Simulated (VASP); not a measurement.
Set up this calculation in VASP 6.6.1, as the native input.

```yaml
Task: optical spectrum
Functional: PBE
Potentials_or_basis: VASP PAW PBE potentials, release 64 (Si, O)
Cutoff: 520 eV
k_mesh: 5 × 5 × 4
Occupations: gaussian, width 0.02 eV
Spin: no spin polarisation
Further_INCAR_settings: ALGO = Fast; EDIFF = 1e-06; NBANDS = 48
```

The structure of SiO2 lies in POSCAR:

```
SiO2
1.0
    4.9149661767      0.0000000000      0.0000000000
   -2.4574830884      4.2564855678      0.0000000000
    0.0000000000      0.0000000000      5.4313011400
Si O
3 6
Direct
    0.4689114100      0.0000000000      0.3333333333
    0.0000000000      0.4689114100      0.6666666667
    0.5310885900      0.5310885900      0.0000000000
    0.8558288200      0.5866057100      0.8817756867
    0.7307768900      0.1441711800      0.5484423533
    0.4133942900      0.2692231100      0.2151090200
    0.1441711800      0.7307768900      0.4515576467
    0.5866057100      0.8558288200      0.1182243133
    0.2692231100      0.4133942900      0.7848909800
```

The cell comes from a database or a generator and needn't be the stable form of this composition.

One way to write it, as run:

INCAR

```
ALGO     = Fast           # electronic algorithm
CSHIFT   = 0.05         
EDIFF    = 1E-6           # SCF threshold, eV
ENCUT    = 520            # plane-wave cutoff, eV
GGA      = PE             # functional
ISIF     = 2              # what is computed and relaxed
ISMEAR   = 0              # smearing method
LASPH    = T              # aspherical terms in the spheres
LCHARG   = F              # write CHGCAR
LOPTICS  = T              # frequency-dependent dielectric function
LREAL    = F              # projectors in reciprocal space
LWAVE    = F              # write WAVECAR
NBANDS   = 48             # bands
NEDOS    = 1000           # points of the DOS
NELM     = 100            # most SCF steps
PREC     = Accurate       # precision mode
SIGMA    = 0.02           # smearing width, eV
```

KPOINTS

```
k-points
0
Gamma
  5 5 4
```

Potentials or basis: VASP PAW PBE potentials, release 64 (Si, O).

Run with:

```bash
$ cat potpaw_PBE.64/Si/POTCAR potpaw_PBE.64/O/POTCAR > POTCAR
$ mpirun -np 1 vasp_std > vasp.out
```

It gave:

The pressure is 5.7 GPa. The largest force is 0.280 eV/Å and the band gap on the k mesh is 5.96 eV, indirect (least direct gap 6.25 eV).

Caveat: spectra need much finer meshes, so this one isn't converged; independent-particle spectra lack excitons; an odd mesh through Γ misses points on the zone boundary, where band edges often lie.

Wall time 41 s on 1 thread of Intel(R) Xeon(R) 6975P-C (Granite Rapids) (shared host), peak memory 0.34 GiB.
